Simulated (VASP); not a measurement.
CrB2: equation of state with PBE

Crystal: CrB2.

```xyz
3
Lattice="2.9700 0.0000 0.0000 -1.4850 2.5721 0.0000 0.0000 0.0000 3.0700" Properties=species:S:1:pos:R:3 pbc="T T T"
Cr    0.0000    0.0000    0.0000
B     1.4850    0.8574    1.5350
B     0.0000    1.7147    1.5350
```

```
Program             : VASP 6.6.1
Task                : equation of state
Functional          : PBE
Potentials or basis : VASP PAW PBE potentials, release 64 (Cr_pv, B)
Cutoff              : 520 eV
k mesh              : 10 × 10 × 9
Occupations         : fermi-dirac, width 0.05 eV
Spin                : collinear spin, ferromagnetic start
Starting moments    : [3.0, 0.0, 0.0] μB
```

```
Equilibrium volume                        : 7.68 Å³/atom
Bulk modulus at fixed shape and positions : 252 GPa
Pressure derivative of the bulk modulus   : 5.9 (rough: it moves with the points fitted)
```

Energy against volume, from the lowest point:
```
volume (Å³/atom)  energy (meV/atom)
           7.348              12.75
           7.505               3.51
           7.661               0.00
           7.817               1.58
           7.974               7.73
           8.130              17.87
           8.286              30.99
```

All runs of the series together: 5.6 min on 1 thread of Intel(R) Xeon(R) Platinum 8488C (Sapphire Rapids), on a shared host.

Caveat: the cell was scaled at fixed shape and fractional positions, which overstates the stiffness of a crystal with free parameters, most of all of layers and chains.
